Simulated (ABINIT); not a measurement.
# SiO2 (Fddd) in ABINIT: single point with PBE

Aim: the single point of SiO2 with PBE.

All numbers are computed with ABINIT 10.8.3 (patched build); they aren't measurements. Logs are shortened: lines on timing, memory, paths and dates and some standing lists are left out, and cuts for length are marked. The log counts tension as positive stress, the text compression.

### 1 The undisturbed crystal

It takes space group Fddd (No. 70, orthorhombic). The conventional cell has a = 4.719 Å, b = 9.433 Å, c = 14.726 Å, α = 90.00°, β = 90.00°, γ = 90.00°. Around Si (site symmetry 2) lie 4 O at 1.60 to 1.62 Å. Around O (site symmetry 2) lie 2 Si at 1.62 Å. Around O (site symmetry -1) lie 2 Si at 1.60 Å.

The cell comes from a database or a generator and needn't be the stable form of this composition.

### 2 Single point, PBE (atoms moved at random, drawn with an rms of 0.05 Å)

File run.abi:

```
# Pseudopotentials
pp_dirpath "./"
pseudos "Si.GGA_PBE-JTH.xml, O.GGA_PBE-JTH.xml"

# Structure
acell 16.5233336749 14.6106607078 9.965631935
rprim
     0.0000000000     0.5393847541     0.8420594320
     0.3051854612     0.0000000000     0.9522929351
     0.4474338663     0.8943170217     0.0000000000
ntypat 2
znucl 14 8
natom 12
typat 1 1 1 1 2 2 2 2 2 2 2 2
xcart
     6.7690063522    13.3201945017    26.0804713896
     4.4037904999     8.8570078425    19.0767818890
     4.4233252090     8.9353392273     8.8152857333
     6.7399829735    13.3412902336    15.6682628050
     2.2940240773     1.1465935814     7.0176726977
     2.1543738707     7.7647355479     6.9177032736
     4.4923945184    14.4974468570    13.7860409916
     4.5017271243     3.2611666491    13.7745622477
     5.6728420778     6.6884788978    10.4387001342
     5.5820799221    11.2109778071    17.3287570270
     3.3054056629     6.7313298818    17.4081621076
     3.3102659306    11.2057818579    10.4507632505
chkprim 0
chksymtnons 0
tolsym 1.0e-6

# Plane-wave basis
ecut 23.0
pawecutdg 45.0
pawxcdev 0
pawovlp 30

# k points
kptopt 1
ngkpt 7 7 7
nshiftk 1
shiftk 0.0 0.0 0.0

# Exchange and correlation
ixc 11

# Bands and occupations
nband 40
occopt 3
tsmear 0.05 eV

# SCF cycle
nstep 100
tolvrs 1.0e-9

# Output
iomode 3
prtwf 0
prtden 0
prteig 0
prtebands 0
enunit 1
```

Potentials or basis: JTH PAW PBE v2.0.

The run is started by

```console
> mpirun --bind-to none -np 4 abinit run.abi > log 2>&1
```

run.abo:

```text
.Version 10.8.3 of ABINIT
 Symmetries : space group P1 (#  1); Bravais aP (primitive triclinic)
================================================================================
 Values of the parameters that define the memory need of the present run
     intxc =       0    ionmov =       0      iscf =      17    lmnmax =       8
     lnmax =       4     mgfft =      72  mpssoang =       2    mqgrid =    3001
     natom =      12  nloc_mem =       2    nspden =       1   nspinor =       1
    nsppol =       1      nsym =       1    n1xccc =       1    ntypat =       2
    occopt =       3   xclevel =       2
       mpw =        5858          nfft =      207360          nkpt =         172
Pmy_natom=         3
 PAW method is used; the additional fine FFT grid is defined by:
   mgfftf=       100    nfftf =    576000
================================================================================
================================================================================

--------------------------------------------------------------------------------
------------- Echo of variables that govern the present computation ------------
--------------------------------------------------------------------------------
 -outvars: echo values of preprocessed input variables --------
            acell      1.6523333675E+01  1.4610660708E+01  9.9656319350E+00 Bohr
              amu      2.80855000E+01  1.59994000E+01
          chkprim           0
      chksymtnons           0
             ecut      2.30000000E+01 Hartree
           enunit           1
                       outvar_i_n : Printing only first  50 k-points.
              ixc          11
                       outvar_i_n : Printing only first  50 k-points.
         kptrlatt        7    0    0      0    7    0      0    0    7
          kptrlen      6.24254572E+01
            natom          12
            nband          40
            ngfft          72      64      45
          ngfftdg         100      90      64
             nkpt         172
            nstep         100
             nsym           1
           ntypat           2
                       prtocc : prtvol=0, do not print more k-points.
           occopt           3
        pawecutdg      4.50000000E+01 Hartree
          pawovlp      3.0000000000E+01
         pawxcdev           0
           prtden           0
        prtebands           0
           prteig           0
            prtwf           0
            rprim      0.0000000000E+00  5.3938475410E-01  8.4205943200E-01
                       3.0518546120E-01  0.0000000000E+00  9.5229293510E-01
                       4.4743386630E-01  8.9431702170E-01  0.0000000000E+00
          spgroup           1
           tolsym      1.00000000E-06
           tolvrs      1.00000000E-09
           tsmear      1.83746611E-03 Hartree
            typat      1  1  1  1  2  2  2  2  2  2  2  2
           useylm           1
                       outvars : Printing only first  50 k-points.
           xangst      3.5820038996E+00  7.0487433703E+00  1.3801191100E+01
                       2.3303855726E+00  4.6869267039E+00  1.0094998226E+01
                       2.3407228954E+00  4.7283778876E+00  4.6648483145E+00
                       3.5666453890E+00  7.0599067509E+00  8.2912876052E+00
                       1.2139452621E+00  6.0675119303E-01  3.7135924627E+00
                       1.1400455554E+00  4.1089210978E+00  3.6606909217E+00
                       2.3772727999E+00  7.6717184878E+00  7.2952587164E+00
                       2.3822114023E+00  1.7257350705E+00  7.2891844267E+00
                       3.0019387466E+00  3.5393906059E+00  5.5239222187E+00
                       2.9539094822E+00  5.9325939634E+00  9.1699833057E+00
                       1.7491453484E+00  3.5620663701E+00  9.2120026648E+00
                       1.7517172913E+00  5.9298443855E+00  5.5303057450E+00
            xcart      6.7690063522E+00  1.3320194502E+01  2.6080471390E+01
                       4.4037904999E+00  8.8570078425E+00  1.9076781889E+01
                       4.4233252090E+00  8.9353392273E+00  8.8152857333E+00
                       6.7399829735E+00  1.3341290234E+01  1.5668262805E+01
                       2.2940240773E+00  1.1465935814E+00  7.0176726977E+00
                       2.1543738707E+00  7.7647355479E+00  6.9177032736E+00
                       4.4923945184E+00  1.4497446857E+01  1.3786040992E+01
                       4.5017271243E+00  3.2611666491E+00  1.3774562248E+01
                       5.6728420778E+00  6.6884788978E+00  1.0438700134E+01
                       5.5820799221E+00  1.1210977807E+01  1.7328757027E+01
                       3.3054056629E+00  6.7313298818E+00  1.7408162108E+01
                       3.3102659306E+00  1.1205781858E+01  1.0450763251E+01
             xred      9.2547499992E-01  9.4898000010E-01  5.6908800007E-01
                       6.8861999995E-01  6.8246600007E-01  3.0516100005E-01
                       3.2206699995E-01  3.1150500006E-01  6.8050300003E-01
                       5.5573999993E-01  5.7036900009E-01  9.4119000005E-01
                       5.9274999969E-02  4.4509900003E-01  6.9376000026E-02
                       4.4262899997E-01  5.4560000035E-02  4.2859600001E-01
                       8.0499299996E-01  1.8583700006E-01  8.2166100003E-01
                       1.7316299994E-01  8.1684200007E-01  1.9274900006E-01
                       1.1424099993E-01  6.3600900007E-01  6.3622500005E-01
                       6.2573799993E-01  6.1971400008E-01  6.3216500006E-01
                       6.3256899996E-01  6.1859000005E-01  1.2270500004E-01
                       6.3302599997E-01  1.1809100004E-01  6.2429400002E-01
            znucl       14.00000    8.00000

================================================================================

[... 202 lines left out ...]

 cartesian forces (hartree/bohr) at end:
    1     -0.03257222331464     0.04124487089128    -0.00558573127671
    2      0.02053825583332     0.05446339941521     0.01749010016695
    3      0.00902666792288    -0.01616690726301    -0.03527678975579
    4      0.00527483881620     0.01994506758005    -0.03838133623043
    5     -0.02380982053037     0.00034554009264     0.00668885425373
    6      0.03518371846747     0.00382387552383     0.02424204729202
    7      0.04197221284143     0.00863831407314     0.03749161504798
    8     -0.03018122415395     0.00240879585388     0.03546478373078
    9     -0.01127841578760     0.00845372165688    -0.00267351720826
   10     -0.01983297033670    -0.04143502859751     0.02904373339552
   11     -0.01556697620603    -0.03637038131951    -0.03506821920990
   12      0.02124593644799    -0.04535126790688    -0.03343554020588
 frms,max,avg= 2.7599417E-02 5.4463399E-02   3.241E-07 -5.592E-06 -8.954E-07 h/b

 cartesian forces (eV/Angstrom) at end:
    1     -1.67493106627544     2.12089653546220    -0.28722985081042
    2      1.05611957802342     2.80062060161820     0.89937711156236
    3      0.46416992733130    -0.83133579672598    -1.81400546440041
    4      0.27124311771738     1.02561661161677    -1.97364766281139
    5     -1.22435019874220     0.01776838597135     0.34395471500764
    6      1.80921954632916     0.19663158534098     1.24657619245982
    7      2.15829796232627     0.44419996945200     1.92789636010119
    8     -1.55198094601498     0.12386526301908     1.82367250327443
    9     -0.57995945804933     0.43470784576097    -0.13747778237531
   10     -1.01985233960129    -2.13067483786972     1.49348881944147
   11     -0.80048610141163    -1.87024020361988    -1.80328033570902
   12      1.09250997836733    -2.33205596002596    -1.71932460574034
 frms,max,avg= 1.4192191E+00 2.8006206E+00   1.667E-05 -2.876E-04 -4.604E-05 e/A
 length scales= 16.523333674900 14.610660707800  9.965631935000 bohr
              =  8.743771622971  7.731628677558  5.273585308672 angstroms
 Fermi (or HOMO) energy (eV) =   1.80937   Average Vxc (eV)=  -8.70345
 Eigenvalues (   eV  ) for nkpt= 172  k points:
 kpt#   1, nband= 40, wtk=  0.00292, kpt=  0.0000  0.0000  0.0000 (reduced coord)
 -19.04618  -18.32612  -17.86498  -17.19074  -17.06134  -16.81249  -16.69259  -16.47103
  -9.19703   -7.50888   -6.25266   -5.55921   -5.32496   -4.85818   -4.69754   -4.27660
  -2.79154   -2.26587   -2.20635   -2.09992   -1.99293   -1.59486   -1.54015   -1.36006
  -1.24075   -1.17541   -0.73328   -0.30475   -0.17606    0.00143    0.36592    0.56318
   6.13175    8.52996    8.78003    9.16150    9.24813   10.27892   10.63951   10.71177
 prteigrs : prtvol=0 or 1, do not print more k-points.

--- !EnergyTerms
iteration_state     : {dtset: 1, }
comment             : Components of total free energy in Hartree
kinetic             :  6.91346750165611E+01
hartree             :  5.71303980923231E+01
xc                  : -3.37002660927660E+01
Ewald energy        : -8.57829934479081E+01
psp_core            :  3.22148756460564E+00
local_psp           : -1.71538719191641E+02
PAW spherical_terms :  1.57957158515341E+01
internal            : -1.45739702207291E+02
'-kT*entropy'       : -9.24224372372812E-14
total_energy        : -1.45739702207291E+02
total_energy_eV     : -3.96577932813685E+03
...

--- !EnergyTermsDC
iteration_state     : {dtset: 1, }
comment             : '"Double-counting" decomposition of free energy'
band_energy         : -1.51578356511498E+01
Ewald energy        : -8.57829934479081E+01
psp_core            :  3.22148756460564E+00
xc_dc               : -5.26416574353526E+01
PAW spherical_terms :  4.62129908797609E+00
internal            : -1.45739699881829E+02
'-kT*entropy'       : -9.24224372372812E-14
total_energy_dc     : -1.45739699881829E+02
total_energy_dc_eV  : -3.96577926485779E+03
...

--- !EnergyTermsWithPAWCore
iteration_state     : {dtset: 1, }
comment             : 'Components of total free energy, including PAW core contributions'
Total energy        : -1.76283318739223E+03
Total energy DC     : -1.76283318506677E+03
Total energy (eV)   : -4.79691347493638E+04
Total energy DC (eV): -4.79691346860847E+04
...

 Cartesian components of stress tensor (hartree/bohr^3)
  sigma(1 1)= -7.08547357E-05  sigma(3 2)= -1.01030043E-04
  sigma(2 2)= -1.79799835E-04  sigma(3 1)=  1.79590517E-06
  sigma(3 3)= -1.20142549E-04  sigma(2 1)= -1.20899512E-05

-Cartesian components of stress tensor (GPa)         [Pressure=  3.6364E+00 GPa]
- sigma(1 1)= -2.08461829E+00  sigma(3 2)= -2.97240650E+00
- sigma(2 2)= -5.28989377E+00  sigma(3 1)=  5.28373544E-02
- sigma(3 3)= -3.53471582E+00  sigma(2 1)= -3.55698646E-01

== END DATASET(S) ==============================================================
================================================================================

 -outvars: echo values of variables after computation  --------
            acell      1.6523333675E+01  1.4610660708E+01  9.9656319350E+00 Bohr
           etotal     -1.4573969988E+02
            fcart     -3.2572223315E-02  4.1244870891E-02 -5.5857312767E-03
                       2.0538255833E-02  5.4463399415E-02  1.7490100167E-02
                       9.0266679229E-03 -1.6166907263E-02 -3.5276789756E-02
                       5.2748388162E-03  1.9945067580E-02 -3.8381336230E-02
                      -2.3809820530E-02  3.4554009264E-04  6.6888542537E-03
                       3.5183718467E-02  3.8238755238E-03  2.4242047292E-02
                       4.1972212841E-02  8.6383140731E-03  3.7491615048E-02
                      -3.0181224154E-02  2.4087958539E-03  3.5464783731E-02
                      -1.1278415788E-02  8.4537216569E-03 -2.6735172083E-03
                      -1.9832970337E-02 -4.1435028598E-02  2.9043733396E-02
                      -1.5566976206E-02 -3.6370381320E-02 -3.5068219210E-02
                       2.1245936448E-02 -4.5351267907E-02 -3.3435540206E-02
            rprim      0.0000000000E+00  5.3938475410E-01  8.4205943200E-01
                       3.0518546120E-01  0.0000000000E+00  9.5229293510E-01
                       4.4743386630E-01  8.9431702170E-01  0.0000000000E+00
           strten     -7.0854735665E-05 -1.7979983478E-04 -1.2014254888E-04
                      -1.0103004343E-04  1.7959051744E-06 -1.2089951232E-05
           xangst      3.5820038996E+00  7.0487433703E+00  1.3801191100E+01
                       2.3303855726E+00  4.6869267039E+00  1.0094998226E+01
                       2.3407228954E+00  4.7283778876E+00  4.6648483145E+00
                       3.5666453890E+00  7.0599067509E+00  8.2912876052E+00
                       1.2139452621E+00  6.0675119303E-01  3.7135924627E+00
                       1.1400455554E+00  4.1089210978E+00  3.6606909217E+00
                       2.3772727999E+00  7.6717184878E+00  7.2952587164E+00
                       2.3822114023E+00  1.7257350705E+00  7.2891844267E+00
                       3.0019387466E+00  3.5393906059E+00  5.5239222187E+00
                       2.9539094822E+00  5.9325939634E+00  9.1699833057E+00
                       1.7491453484E+00  3.5620663701E+00  9.2120026648E+00
                       1.7517172913E+00  5.9298443855E+00  5.5303057450E+00
             xred      9.2547499992E-01  9.4898000010E-01  5.6908800007E-01
                       6.8861999995E-01  6.8246600007E-01  3.0516100005E-01
                       3.2206699995E-01  3.1150500006E-01  6.8050300003E-01
                       5.5573999993E-01  5.7036900009E-01  9.4119000005E-01
                       5.9274999969E-02  4.4509900003E-01  6.9376000026E-02
                       4.4262899997E-01  5.4560000035E-02  4.2859600001E-01
                       8.0499299996E-01  1.8583700006E-01  8.2166100003E-01
                       1.7316299994E-01  8.1684200007E-01  1.9274900006E-01
                       1.1424099993E-01  6.3600900007E-01  6.3622500005E-01
                       6.2573799993E-01  6.1971400008E-01  6.3216500006E-01
                       6.3256899996E-01  6.1859000005E-01  1.2270500004E-01
                       6.3302599997E-01  1.1809100004E-01  6.2429400002E-01
 Calculation completed.
```

It took 20 min on 4 MPI ranks of Arm Neoverse V1, shared host; peak memory 1.7 GiB.

Results:

| Quantity | Value |
| --- | --- |
| Free energy | -3965.7793 eV |
| Pressure | 3.6 GPa |
| Largest force | 3.125 eV/Å |
| Band gap on the k mesh | 5.57 eV, direct |

Forces in eV/Å, atoms in the order of the input:
```
Si  -1.675  2.121 -0.287
Si   1.056  2.801  0.899
Si   0.464 -0.831 -1.814
Si   0.271  1.026 -1.974
O   -1.224  0.018  0.344
O    1.809  0.197  1.247
O    2.158  0.444  1.928
O   -1.552  0.124  1.824
O   -0.580  0.435 -0.137
O   -1.020 -2.131  1.493
O   -0.800 -1.870 -1.803
O    1.093 -2.332 -1.719
```

Stress tensor (GPa, compression positive):
```
 2.08  0.36 -0.05
 0.36  5.29  2.97
-0.05  2.97  3.53
```

Caveat: an odd mesh through Γ misses points on the zone boundary, where band edges often lie; the atomic spheres overlap.
